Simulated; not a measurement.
**MnTlCl$_{3}$: the gap against volume**

MnTlCl$_{3}$, Pm-3m, a = 5.069 Å. The structure is a Materials Project entry; whether it is the stable form wasn't checked. The program: PBE, PAW, 420 eV, Γ-centred 6×6×6 mesh on 5 atoms, Gaussian smearing 0.02 eV; collinear spin, largest moment 4.4 μB. Symmetry fixes shape and atoms, so the cell is only scaled; x = ln(V/V0) with V0 = 26.054 Å³/atom. The gap is read at the mesh points alone.

| x | gap y (eV) |
| --- | --- |
| -0.1278 | 0.436 |
| -0.0943 | 0.641 |
| -0.0619 | 0.826 |
| -0.0305 | 0.993 |
| 0.0000 | 1.143 |
| 0.0296 | 1.279 |
| 0.0583 | 1.401 |
| 0.0953 | ? |

**Question.** Fit a straight line to the other rows, give the volume deformation potential of the gap and its pressure coefficient, and predict the missing gap. B0 = 34.3 GPa.

**Answer.** Means x = -0.03237, y = 0.95986; Σ(Δx)² = 0.02693, ΣΔxΔy = 0.1395; the slope is their ratio. y = 1.1275 + 5.1791 x. The slope is the deformation potential a = dE_g/d ln V = 5.18 eV, and dE_g/dP = −a/B0 = -151 meV/GPa. With a term in x² added, the coefficient of x becomes 4.762, 8 % less, which shows how far this figure hangs on the form. At x = 0.0953 the fit asked for gives 1.621 eV. The run gave 1.545 eV, so the fit is 0.076 eV too high, 6.9 % of the span of the series, against an rms of 0.020 eV on the fitted rows. The row lies outside the fitted range. With a term in x² added, a fit to the same known rows predicts 1.542 eV, so most of the miss is curvature that the known rows already hold.

Spin-orbit coupling is left out, which matters for the bands of heavy elements. The cell holds one magnetic atom, so it can only be ferromagnetic; an antiferromagnetic order may lie lower. The gap lies between magnetic d or f levels as this functional and this order place them; the measured one can be wider, narrower or absent.

Symmetry holds off the tilts and polar distortions that many cubic perovskites undergo.

Wall times with 5 atoms in the input, where recorded: PBE single point (7 runs), 15 to 16 s each; PBE cell relaxation, 28 s. They ran on one thread of Arm Neoverse V2. Launch command: `dft run input.yaml --threads 1 --pin off --max-ram 2560MiB --backend cpu --events-out ev --progress --plain --runs-dir out`. This isn't a like-for-like benchmark. The hosts were shared with other jobs. The program was a development build.
